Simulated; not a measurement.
A relaxation computed with an electronic-structure code, from input to last step.

```yaml
crystal:
  lattice:
    - [3.6701771455, 0.0, 0.0]
    - [0.0, 3.6701771455, 0.0]
    - [0.0, 0.0, 8.1548940785]
  atoms:
    - { symbol: Zr, position: [0.0, 0.5, 0.2761919409] }
    - { symbol: Zr, position: [0.5, 0.0, 0.7238080591] }
    - { symbol: Ge, position: [0.0, 0.0, 0.0] }
    - { symbol: Ge, position: [0.5, 0.5, 0.0] }
    - { symbol: S, position: [0.0, 0.5, 0.6204923866] }
    - { symbol: S, position: [0.5, 0.0, 0.3795076134] }
basis:
  ecutwfc: 420
kpoints:
  mp_grid: { grid: [10, 10, 6] }
hamiltonian:
  xc: pbesol
scf:
  occupations: { method: gaussian, width: 0.1 }
output:
  forces: true
  stress: true
  eigenvalues: true
  write_density: true
  write_potential: true
  elf: true
  volumetric_format: npy
relax:
  adjacent_minimum: "off"
  f_tol: 0.01
  max_steps: 30
  cell: { stress_tol: 0.1, fix: [volume] }
```

```bash
dft run input.yaml --threads 2 --pin off --max-ram 5120MiB --backend cpu --events-out ev --progress --plain --runs-dir out
```

All numbers below come from DFT PBEsol, scalar-relativistic, plane waves, PAW.

The volume is held at 1.06 times that of the relaxed cell.

Of 4 frames 3 are shown, positions in Å and forces in eV/Å; the SCF threshold varies from step to step. Steps run on the plane waves of an earlier cell, with a Pulay correction in the pressure. The basis is chosen afresh for the last frame, the zero of the energies, and at times for earlier ones too; energy and pressure step there, also at an unchanged geometry. The mark taken_back stands on steps that the optimiser undid.

```xyz
6
Lattice="3.6702 0.0000 0.0000 0.0000 3.6702 0.0000 0.0000 0.0000 8.1549" Properties=species:S:1:pos:R:3:forces:R:3 pbc="T T T" step=1 free_energy_over_end_meV_per_atom=0.03 pressure_GPa=-6.74
Zr    0.0000    1.8351    2.2523    0.0000    0.0000   -0.0241
Zr    1.8351    0.0000    5.9026    0.0000    0.0000    0.0241
Ge    0.0000    0.0000    0.0000    0.0000    0.0000    0.0000
Ge    1.8351    1.8351    0.0000    0.0000    0.0000    0.0000
S     0.0000    1.8351    5.0601    0.0000    0.0000    0.0236
S     1.8351    0.0000    3.0948    0.0000    0.0000   -0.0236
6
Lattice="3.6706 0.0000 0.0000 0.0000 3.6706 0.0000 0.0000 0.0000 8.1531" Properties=species:S:1:pos:R:3:forces:R:3 pbc="T T T" step=2 free_energy_over_end_meV_per_atom=0.05 pressure_GPa=-6.70 taken_back
Zr    0.0000    1.8353    2.2461    0.0000    0.0000    0.0205
Zr    1.8353    0.0000    5.9070    0.0000    0.0000   -0.0205
Ge    0.0000    0.0000    0.0000    0.0000    0.0000    0.0000
Ge    1.8353    1.8353    0.0000    0.0000    0.0000    0.0000
S     0.0000    1.8353    5.0678    0.0000    0.0000   -0.0349
S     1.8353    0.0000    3.0853    0.0000    0.0000    0.0349
6
Lattice="3.6694 0.0000 0.0000 0.0000 3.6694 0.0000 0.0000 0.0000 8.1585" Properties=species:S:1:pos:R:3:forces:R:3 pbc="T T T" step=4 free_energy_over_end_meV_per_atom=0.00 pressure_GPa=-6.72
Zr    0.0000    1.8347    2.2500    0.0000    0.0000    0.0000
Zr    1.8347    0.0000    5.9086    0.0000    0.0000    0.0000
Ge    0.0000    0.0000    0.0000    0.0000    0.0000    0.0000
Ge    1.8347    1.8347    0.0000    0.0000    0.0000    0.0000
S     0.0000    1.8347    5.0661    0.0000    0.0000    0.0001
S     1.8347    0.0000    3.0925    0.0000    0.0000   -0.0001
```

The run took 58 s on 2 threads of Intel(R) Xeon(R) Platinum 8488C (Sapphire Rapids), with other jobs on the host, peak memory 0.65 GiB.